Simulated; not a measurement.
An input for K2ZrO3

```yaml
crystal:
  lattice:
    - [5.93, 0.0, 0.0]
    - [0.0, 10.48, 0.0]
    - [0.0, 0.0, 7.03]
  atoms:
    - { symbol: K, position: [0.264, 0.5857, 0.1143] }
    - { symbol: K, position: [0.236, 0.4143, 0.6143] }
    - { symbol: K, position: [0.764, 0.9143, 0.3857] }
    - { symbol: K, position: [0.736, 0.0857, 0.8857] }
    - { symbol: K, position: [0.736, 0.4143, 0.8857] }
    - { symbol: K, position: [0.764, 0.5857, 0.3857] }
    - { symbol: K, position: [0.236, 0.0857, 0.6143] }
    - { symbol: K, position: [0.264, 0.9143, 0.1143] }
    - { symbol: Zr, position: [0.273, 0.25, 0.1598] }
    - { symbol: Zr, position: [0.227, 0.75, 0.6598] }
    - { symbol: Zr, position: [0.773, 0.25, 0.3402] }
    - { symbol: Zr, position: [0.727, 0.75, 0.8402] }
    - { symbol: O, position: [0.175, 0.75, 0.39] }
    - { symbol: O, position: [0.325, 0.25, 0.89] }
    - { symbol: O, position: [0.675, 0.75, 0.11] }
    - { symbol: O, position: [0.825, 0.25, 0.61] }
    - { symbol: O, position: [0.015, 0.121, 0.234] }
    - { symbol: O, position: [0.485, 0.879, 0.734] }
    - { symbol: O, position: [0.515, 0.379, 0.266] }
    - { symbol: O, position: [0.985, 0.621, 0.766] }
    - { symbol: O, position: [0.985, 0.879, 0.766] }
    - { symbol: O, position: [0.515, 0.121, 0.266] }
    - { symbol: O, position: [0.485, 0.621, 0.734] }
    - { symbol: O, position: [0.015, 0.379, 0.234] }
kpoints:
  mp_grid: { grid: [4, 3, 4] }
scf:
  occupations: { method: fermi_dirac, width: 0.02 }
  max_iter: 80
hamiltonian:
  xc: pbe
  pseudopotentials: { kind: paw }
output:
  forces: true
  stress: true
  populations: true
  efg:
    quadrupole_moments_barn: { K: 0.0603, Zr: -0.176, O: -0.02558 }
    contact_densities: true
accuracy: [1, 2]
```

```sh
dft run input.yaml --threads 1 --pin off --max-ram 3072MiB --backend cpu --events-out ev --progress --plain --runs-dir out
```

Problem. Does this calculation finish, and if not, why?

Solution. The input was rejected before any iteration. The input holds a value of the wrong type. The program says:

```
Error: YAML parse error: error: line 46 column 11: expected string scalar
  --> <input>:46:11
   |
44 |     quadrupole_moments_barn: { K: 0.0603, Zr: -0.176, O: -0.02558 }
45 |     contact_densities: true
46 | accuracy: [1, 2]
   |           ^ expected string scalar
```

Against a sound input the change was `accuracy`: not typed → [1, 2]; `scf.max_iter`: not typed → 80.

With the sound settings the run converges and gives V_zz (10²¹ V/m²) K 1.39 (η 0.33), Zr 7.14 (η 0.93), O13 -1.83 (η 0.31), O17 0.72 (η 0.16); a site carries the number of its first atom in the input. The largest force is 0.3 eV/Å, so the atoms aren't at the calculated equilibrium and relaxing them would move these values. Without spin–orbit coupling (the program notes it for Zr) the gradients can shift by some per cent, and by up to a factor of two, as the program warns.
